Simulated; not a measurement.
# KNaTi4P6O24: a single-point run

Aim: the field gradients at the nuclei of KNaTi4P6O24, from a sound single-point run.

Method: DFT, PBE, plane-wave PAW, default files, scalar-relativistic.

## (1) The system as given

It takes space group R-3 (No. 148, trigonal). Conventional cell: a = 6.851 Å, b = 6.851 Å, c = 18.268 Å, α = 90.00°, β = 90.00°, γ = 120.00°. K (site symmetry -3) has 6 O at 2.15 Å as nearest neighbours. Around Na (site symmetry -3) lie 6 O at 2.12 Å. Ti (site symmetry 3) has 6 O at 1.55 to 1.59 Å as nearest neighbours. Around Ti (site symmetry 3) lie 6 O at 1.54 to 1.58 Å. P (site symmetry 1) is surrounded by 4 O at 1.23 to 1.24 Å. Around O (site symmetry 1) lie 1 P at 1.23 Å and 1 Ti at 1.54 Å. O (site symmetry 1) is surrounded by 1 P at 1.24 Å and 1 Ti at 1.55 Å. Around O (site symmetry 1) lie 1 P at 1.24 Å and 1 Ti at 1.59 Å. Only part of the 9 independent sites is listed.

Structure file:

```cif
data_structure
_symmetry_space_group_name_H-M 'P 1'
_symmetry_Int_Tables_number 1
_cell_length_a 7.2612
_cell_length_b 7.2612
_cell_length_c 7.2612
_cell_angle_alpha 56.295
_cell_angle_beta 56.295
_cell_angle_gamma 56.295
_cell_volume 247.51
loop_
_atom_site_label
_atom_site_type_symbol
_atom_site_fract_x
_atom_site_fract_y
_atom_site_fract_z
_atom_site_occupancy
K1 K 0.00000 0.00000 0.00000 1
Na1 Na 0.50000 0.50000 0.50000 1
Ti1 Ti 0.35287 0.35287 0.35287 1
Ti2 Ti 0.85235 0.85235 0.85235 1
Ti3 Ti 0.64713 0.64713 0.64713 1
Ti4 Ti 0.14765 0.14765 0.14765 1
P1 P 0.96596 0.25030 0.53277 1
P2 P 0.53277 0.96596 0.25030 1
P3 P 0.25030 0.53277 0.96596 1
P4 P 0.46723 0.03404 0.74970 1
P5 P 0.74970 0.46723 0.03404 1
P6 P 0.03404 0.74970 0.46723 1
O1 O 0.23676 0.35701 0.99274 1
O2 O 0.99274 0.23676 0.35701 1
O3 O 0.35701 0.99274 0.23676 1
O4 O 0.73556 0.49221 0.85874 1
O5 O 0.85874 0.73556 0.49221 1
O6 O 0.49221 0.85874 0.73556 1
O7 O 0.76324 0.64299 0.00726 1
O8 O 0.00726 0.76324 0.64299 1
O9 O 0.64299 0.00726 0.76324 1
O10 O 0.26444 0.50779 0.14126 1
O11 O 0.14126 0.26444 0.50779 1
O12 O 0.50779 0.14126 0.26444 1
O13 O 0.42837 0.56329 0.78894 1
O14 O 0.78894 0.42837 0.56329 1
O15 O 0.56329 0.78894 0.42837 1
O16 O 0.92825 0.29295 0.06474 1
O17 O 0.06474 0.92825 0.29295 1
O18 O 0.29295 0.06474 0.92825 1
O19 O 0.57163 0.43671 0.21106 1
O20 O 0.21106 0.57163 0.43671 1
O21 O 0.43671 0.21106 0.57163 1
O22 O 0.07175 0.70705 0.93526 1
O23 O 0.93526 0.07175 0.70705 1
O24 O 0.70705 0.93526 0.07175 1
```

## (2) Input and run

File input.yaml:

```yaml
crystal:
  lattice:
    - [3.42543439, 1.97767547, 6.08934995]
    - [-3.42543439, 1.97767547, 6.08934995]
    - [0.0, -3.95535094, 6.08934995]
  atoms:
    - { symbol: K, position: [0.0, 0.0, 0.0] }
    - { symbol: Na, position: [0.5, 0.5, 0.5] }
    - { symbol: Ti, position: [0.352871, 0.352871, 0.352871] }
    - { symbol: Ti, position: [0.852347, 0.852347, 0.852347] }
    - { symbol: Ti, position: [0.647129, 0.647129, 0.647129] }
    - { symbol: Ti, position: [0.147653, 0.147653, 0.147653] }
    - { symbol: P, position: [0.965956, 0.2503, 0.532771] }
    - { symbol: P, position: [0.532771, 0.965956, 0.2503] }
    - { symbol: P, position: [0.2503, 0.532771, 0.965956] }
    - { symbol: P, position: [0.467229, 0.034044, 0.7497] }
    - { symbol: P, position: [0.7497, 0.467229, 0.034044] }
    - { symbol: P, position: [0.034044, 0.7497, 0.467229] }
    - { symbol: O, position: [0.236762, 0.357011, 0.992738] }
    - { symbol: O, position: [0.992738, 0.236762, 0.357011] }
    - { symbol: O, position: [0.357011, 0.992738, 0.236762] }
    - { symbol: O, position: [0.735564, 0.492211, 0.85874] }
    - { symbol: O, position: [0.85874, 0.735564, 0.492211] }
    - { symbol: O, position: [0.492211, 0.85874, 0.735564] }
    - { symbol: O, position: [0.763238, 0.642989, 0.007262] }
    - { symbol: O, position: [0.007262, 0.763238, 0.642989] }
    - { symbol: O, position: [0.642989, 0.007262, 0.763238] }
    - { symbol: O, position: [0.264436, 0.507789, 0.14126] }
    - { symbol: O, position: [0.14126, 0.264436, 0.507789] }
    - { symbol: O, position: [0.507789, 0.14126, 0.264436] }
    - { symbol: O, position: [0.428367, 0.563289, 0.788943] }
    - { symbol: O, position: [0.788943, 0.428367, 0.563289] }
    - { symbol: O, position: [0.563289, 0.788943, 0.428367] }
    - { symbol: O, position: [0.928247, 0.292951, 0.064736] }
    - { symbol: O, position: [0.064736, 0.928247, 0.292951] }
    - { symbol: O, position: [0.292951, 0.064736, 0.928247] }
    - { symbol: O, position: [0.571633, 0.436711, 0.211057] }
    - { symbol: O, position: [0.211057, 0.571633, 0.436711] }
    - { symbol: O, position: [0.436711, 0.211057, 0.571633] }
    - { symbol: O, position: [0.071753, 0.707049, 0.935264] }
    - { symbol: O, position: [0.935264, 0.071753, 0.707049] }
    - { symbol: O, position: [0.707049, 0.935264, 0.071753] }
kpoints:
  mp_grid: { grid: [3, 3, 3] }
scf:
  occupations: { method: fermi_dirac, width: 0.02 }
  max_iter: 80
hamiltonian:
  xc: pbe
  pseudopotentials: { kind: paw }
output:
  forces: true
  stress: true
  populations: true
  efg:
    quadrupole_moments_barn: { K: 0.0603, Na: 0.104, Ti: 0.247, O: -0.02558 }
    contact_densities: true
```

Started as:

```
$ dft run input.yaml --threads 1 --pin off --max-ram 2560MiB --backend cpu --events-out ev --progress --plain --runs-dir out
```

What happens when this is run?

The run converged and reported no error. It gives a pressure of 448 GPa and a largest force of 22.6 eV/Å, which is large; a structure far from rest gives such values too, whatever the setting.

The structure was scaled down until the atoms press into each other. The shortest distance in the input is 1.23 Å, between atoms 9 (P) and 34 (O).

What to do: restore the intended size.

Time and hardware: of two timed runs behind this (inputs of 36 atoms), the shorter took 41 s of wall time and the longer 90 s, on one thread of Arm Neoverse V1. The hosts were shared, and the program was a development build.
